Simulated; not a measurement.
Runs of the program on TiAl3. Symmetry: I4/mmm, No. 139, tetragonal system. The conventional cell has a = 3.822 Å, b = 3.822 Å, c = 8.561 Å, α = 90.00°, β = 90.00°, γ = 90.00°. Ti (site symmetry 4/mmm) is surrounded by 12 Al at 2.70 to 2.87 Å. Al (site symmetry -4m2) has 8 Al at 2.70 to 2.87 Å and 4 Ti at 2.87 Å as nearest neighbours. Al (site symmetry 4/mmm) is surrounded by 4 Ti at 2.70 Å and 8 Al at 2.87 Å. The cell comes from a database or a generator and needn't be the stable form of this composition.

```csv
task,level,potentials or basis,cutoff (eV),basis error allowed,pressure (GPa),V0 of scaled cells (Å³/atom),B0 (GPa)
single point,PBE,"all-electron LAPW, scalar-relativistic",213,0.001 eV/atom,2.1,-,-
equation of state,LDA,"all-electron LAPW, scalar-relativistic",-,0.002 eV/atom,-,(b),117
band structure,r2SCAN,"all-electron LAPW, scalar-relativistic",196,0.002 eV/atom,0.2,-,-
band structure,PBEsol,"all-electron LAPW, non-relativistic",196,0.002 eV/atom,-0.3,-,-
equation of state,PBEsol,"all-electron LAPW, scalar-relativistic",-,0.001 eV/atom,-,15.56,111
band structure,PBEsol,"all-electron LAPW, scalar-relativistic",196,0.002 eV/atom,(c),-,-
equation of state,PBE,"all-electron LAPW, scalar-relativistic",-,0.001 eV/atom,-,(a),106
equation of state,PBEsol,"all-electron LAPW, scalar-relativistic",-,0.002 eV/atom,-,15.56,111
```

Alike in all rows: no spin polarisation; cell as given; k mesh 10 × 10 × 10; smearing fermi-dirac 0.05 eV.

Fill in the values left out.

(a) 15.93; (b) 15.14; (c) -0.5.

Caveats: the cell was scaled at fixed shape and fractional positions, which overstates the stiffness of a crystal with free parameters, most of all of layers and chains (some runs).

Not every run made on this cell is shown here.

Wall times with 4 atoms in the input: PBE single point, 17 s; r2SCAN band structure, 20 s; PBEsol band structure (2 runs), 21 s each; PBE equation of state, 1.8 min; PBEsol equation of state (2 runs), 40 s to 5.4 min each; LDA equation of state, 5.4 min. They ran on 2 threads of various AMD EPYC, Arm Neoverse and Intel Xeon processors. Each time covers all that its run computed. The hosts were shared, so the times are rough. The program was a development build.
